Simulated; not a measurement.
## ScAl: ideal shear of a crystal plane

Method: DFT PBEsol, scalar-relativistic, plane waves, PAW. Settings: plane waves to 420 eV, k-mesh 14×11×5 (Γ-centred), Gaussian smearing 0.15 eV. No spin polarisation. Energies are free energies at this smearing, counted from the undisturbed cell; pressure is positive in compression.

Reference structure (relaxed at this level; it needn't be the usual structure):

```
Sc Al
1.0
    -3.29071    0.00000    0.00000
     0.00000    0.00000   -4.33681
     0.00000  -11.01727    0.00000
Sc Al
4 4
Direct
  0.00000 0.75000 0.58726
  0.50000 0.75000 0.08726
  0.00000 0.25000 0.91274
  0.50000 0.25000 0.41274
  0.00000 0.75000 0.31960
  0.50000 0.75000 0.81960
  0.00000 0.25000 0.18040
  0.50000 0.25000 0.68040
```

The cut lies on the cell's a–b face, a (0 -1 0) plane (indices in the standard cell, whose axes needn't be the Cartesian ones shown) of area 14.27 Å², between layers 1.92 Å apart. Vector c is tilted by f times 1·a + 0·b (length 3.291 Å) with the atoms' Cartesian places fixed: one unrelaxed fault a cell. The traction is dγ/du, the slope of γ against the slip u in Å. Some rows repeat others by symmetry and weren't run.

| f | γ (mJ/m²) | traction (GPa) |
| --- | --- | --- |
| 0.0000 | 0 | 0.0 |
| 0.1000 | 45 | 2.6 |
| 0.2000 | 159 | 3.9 |
| 0.3000 | 281 | 3.2 |
| 0.4000 | 361 | 1.5 |
| 0.5000 | 385 | 0.0 |
| 0.6000 | 361 | -1.5 |
| 0.7000 | 281 | -3.2 |
| 0.8000 | 159 | -3.9 |
| 0.9000 | 45 | -2.6 |

Q: Read off the first barrier and the stress needed to climb it, and compare with Frenkel's sinusoid.

A: The first sampled maximum lies at f = 0.500, a slip of 1.65 Å, with γ ≈ 385 mJ/m², which stands in for the unstable fault energy γ_us, and the steepest sampled slope before it is 3.9 GPa. A sinusoid γ = γ_us sin²(πu/λ) with its maximum there has λ = 3.29 Å and a largest slope πγ_us/λ = 3.7 GPa (1 mJ/m² per Å = 0.01 GPa).

Q: Is there a metastable fault on this line?

A: Apart from points where γ returns to about zero, no local minimum shows among the samples, so at this sampling the line offers no fault for a dislocation to split on; a fault can still lie off the line.

The cut is rigid; relaxing the faces lowers these energies and usually the stresses.

In a metal these slopes depend on the k mesh and the smearing.

Cost: 6 runs of about 3.6 core-minutes in all, on Intel Xeon 6975P-C (Granite Rapids) (shared hosts).